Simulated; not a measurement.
**Relaxation of CsAu**

Theory: DFT r2SCAN, scalar-relativistic, plane waves, PAW. Run with 500 eV cutoff, 6×6×6 k-mesh, Gaussian smearing of 0.02 eV, no spin polarisation.

What was changed: uniaxial strain along a, with b, c and atoms relaxed: +3.0 %.

Spin–orbit coupling is left out, which can shift energies with elements as heavy as these.

Command:

```bash
dft run input.yaml --threads 1 --pin off --max-ram 2560MiB --backend cpu --events-out ev --progress --plain --runs-dir out
```

Input:

```yaml
crystal:
  lattice:
    - [4.4031338596, 0.0, 0.0]
    - [0.0, 4.242825588, 0.0]
    - [0.0, 0.0, 4.242825588]
  atoms:
    - { symbol: Cs, position: [0.5, 0.5, 0.5] }
    - { symbol: Au, position: [0.0, 0.0, 0.0] }
basis:
  ecutwfc: 500
kpoints:
  mp_grid: { grid: [6, 6, 6] }
hamiltonian:
  xc: r2scan
scf:
  occupations: { method: gaussian, width: 0.02 }
output:
  forces: true
  stress: true
  eigenvalues: true
  write_density: true
  write_potential: true
  elf: true
  volumetric_format: npy
relax:
  adjacent_minimum: "off"
  f_tol: 0.008
  max_steps: 40
  cell: { stress_tol: 0.015, fix: [a, angles] }
```

F is the free energy. Steps run on the plane waves of an earlier cell, but the last one, and at times one on the way, on a freshly chosen basis, so a repeated geometry can differ a little in energy. The held parts of the cell keep their stress, so P needn't end at zero.

Steps:

```csv
step,F − F(1) (eV),largest force component (eV/Å),V (Å³/atom),P (GPa)
1,0.0000,0.000,39.632,-0.20
2,0.0000,0.000,39.597,-0.19
3,-0.0001,0.000,39.518,-0.16
4,0.0000,0.000,39.518,-0.17
```

Relaxed structure:

```cif
data_structure
_symmetry_space_group_name_H-M 'P 1'
_symmetry_Int_Tables_number 1
_cell_length_a 4.4031
_cell_length_b 4.2367
_cell_length_c 4.2367
_cell_angle_alpha 90.000
_cell_angle_beta 90.000
_cell_angle_gamma 90.000
_cell_volume 79.04
loop_
_atom_site_label
_atom_site_type_symbol
_atom_site_fract_x
_atom_site_fract_y
_atom_site_fract_z
_atom_site_occupancy
Cs1 Cs 0.50000 0.50000 0.50000 1
Au1 Au 0.00000 0.00000 0.00000 1
```

The structure is tetragonal, space group P4/mmm (No. 123). The conventional cell has a = 4.237 Å, b = 4.237 Å, c = 4.403 Å, α = 90.00°, β = 90.00°, γ = 90.00°. Cs (site symmetry 4/mmm) has 8 Au at 3.72 Å and 4 Cs at 4.24 Å as nearest neighbours. Au (site symmetry 4/mmm) has 8 Cs at 3.72 Å and 4 Au at 4.24 Å as nearest neighbours.

The run converged. The run took 21 s on 1 thread of Intel(R) Xeon(R) Platinum 8488C (Sapphire Rapids) (shared host), peak memory 0.62 GiB.